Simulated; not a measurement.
**A run on TiCo2 that went wrong**

The input below was meant for crystalline TiCo2, with PBE, plane waves and PAW.

```yaml
crystal:
  lattice:
    - [0.0, 3.352, 3.352]
    - [3.352, 0.0, 3.352]
    - [3.352, 3.352, 0.0]
  atoms:
    - { symbol: Ti, position: [0.5, 0.5, 0.5], spin: -0.35 }
    - { symbol: Ti, position: [0.75, 0.75, 0.75], spin: -0.35 }
    - { symbol: Co, position: [0.125, 0.125, 0.125], spin: 0.88 }
    - { symbol: Co, position: [0.625, 0.125, 0.125], spin: 0.88 }
    - { symbol: Co, position: [0.125, 0.125, 0.625], spin: 0.88 }
    - { symbol: Co, position: [0.125, 0.625, 0.125], spin: 0.88 }
basis:
  ecutwfc: 420
kpoints:
  mp_grid: { grid: [10, 10, 10] }
hamiltonian:
  xc: pbe
  hubbard: { sites: [{ species: Fe, l: d, u_eff: 4.0 }] }
scf:
  occupations: { method: gaussian, width: 0.1 }
output:
  forces: true
  stress: true
  eigenvalues: true
  populations: true
magnetization:
  spin_polarized: true
```

Command:

```bash
dft run input.yaml --threads 1 --pin off --max-ram 2560MiB --backend cpu --events-out ev --progress --plain --runs-dir out
```

Output, shortened:

```text
Error: inconsistent input (hamiltonian.hubbard.sites[].species, crystal.atoms): hamiltonian.hubbard: Fe is not a species of this cell
```

Question: Which fault does the input hold?
A. A Hubbard U on a species that isn't in the cell
B. An atom listed twice
C. No spin polarisation on a magnet
D. A charge on a gapped cell under fixed occupations
E. A total moment locked at a wrong value

Answer: A. The entry names no atom of the cell. The cure is the entry removed.

The change to the input (which also takes the starting moments of the reference run):

```diff
 crystal:
   atoms:
-    - { symbol: Ti, position: [0.5, 0.5, 0.5], spin: -0.35 }
-    - { symbol: Ti, position: [0.75, 0.75, 0.75], spin: -0.35 }
-    - { symbol: Co, position: [0.125, 0.125, 0.125], spin: 0.88 }
-    - { symbol: Co, position: [0.625, 0.125, 0.125], spin: 0.88 }
-    - { symbol: Co, position: [0.125, 0.125, 0.625], spin: 0.88 }
-    - { symbol: Co, position: [0.125, 0.625, 0.125], spin: 0.88 }
+    - { symbol: Ti, position: [0.5, 0.5, 0.5], spin: -0.36 }
+    - { symbol: Ti, position: [0.75, 0.75, 0.75], spin: -0.36 }
+    - { symbol: Co, position: [0.125, 0.125, 0.125], spin: 0.9 }
+    - { symbol: Co, position: [0.625, 0.125, 0.125], spin: 0.9 }
+    - { symbol: Co, position: [0.125, 0.125, 0.625], spin: 0.9 }
+    - { symbol: Co, position: [0.125, 0.625, 0.125], spin: 0.9 }
 hamiltonian:
-  hubbard: { sites: [{ species: Fe, l: d, u_eff: 4.0 }] }
```

With the mended input the run converges and gives a pressure of -3.54 GPa, no gap, site moments (μB) Ti -0.32 (×2), Co +0.80 (×4).

Time of the mended run: 53 s on 1 thread of Arm Neoverse V1, on a shared host, peak memory 0.6 GiB.